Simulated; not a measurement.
**NMR crystallography of MoS2: given against relaxed positions**

Start: a COD entry, taken as it stands.

```xyz
3
Lattice="1.5815 0.9131 6.1233 -1.5815 0.9131 6.1233 0.0000 -1.8262 6.1233" Properties=species:S:1:pos:R:3 pbc="T T T"
Mo    0.0000    0.0000    0.0000
S     0.0000    0.0000    4.6219
S     0.0000    0.0000    7.6254
```

Atom numbers follow the list; atoms alike are taken as one site, whose name carries the number of the first.

Method: Kohn–Sham DFT, PBE, plane waves and PAW, scalar-relativistic, collinear spin, 420 eV cutoff, Γ-centred 16×16×16 k-points, Fermi–Dirac smearing 0.02 eV. Start moments as typed (μB): 2 on each Mo, none on the rest.

The largest force at the start is 1.3 eV/Å. Relaxing the ions at fixed cell moves them by 0.061 Å at most (atom 3, S) and 0.050 Å rms. End positions:

```
CELL_PARAMETERS angstrom
1.58150 0.91308 6.12333
-1.58150 0.91308 6.12333
0.00000 -1.82616 6.12333
ATOMIC_POSITIONS crystal
Mo 0.99999 0.99999 0.99999
S 0.24830 0.24830 0.24830
S 0.41841 0.41841 0.41841
```

```
site  atom  moved (Å)  first shell before  first shell after  V_zz before (10²¹ V/m²)  η before
  Mo     1      0.000       6 S at 2.36 Å      6 S at 2.40 Å                    -9.08      0.00
  S2     2      0.061      3 Mo at 2.36 Å     3 Mo at 2.40 Å                    -6.39      0.00
  S3     3      0.061      3 Mo at 2.36 Å     3 Mo at 2.40 Å                    -6.25      0.00
```

Problem. How do the gradients change?

Solution. 

```json
{"site": "Mo", "atom": "1", "V_zz after": "-7.41", "η after": "0.00", "change of V_zz": "+1.67"}
{"site": "S2", "atom": "2", "V_zz after": "-5.32", "η after": "0.00", "change of V_zz": "+1.07"}
{"site": "S3", "atom": "3", "V_zz after": "-5.14", "η after": "0.00", "change of V_zz": "+1.11"}
```

The largest change of V_zz is on Mo, from -9.08 to -7.41. In per cent, |V_zz| changes by -18 on Mo, -18 to -17 on S (all sites that start above 0.5).

Without spin–orbit coupling (the program notes it for Mo) the gradients can shift by some per cent, and by up to a factor of two, as the program warns. The start moments die out, and the run ends without spin.

Cost: of two timed runs behind this (inputs of 3 atoms), the shorter took 98 s of wall time and the longer 3.8 min, on one thread of Intel Xeon Platinum 8488C (Sapphire Rapids). Launch command: `dft run input.yaml --threads 1 --pin off --max-ram 3072MiB --backend cpu --events-out ev --progress --plain --runs-dir out`. The hosts were shared with other jobs. The program was a development build.
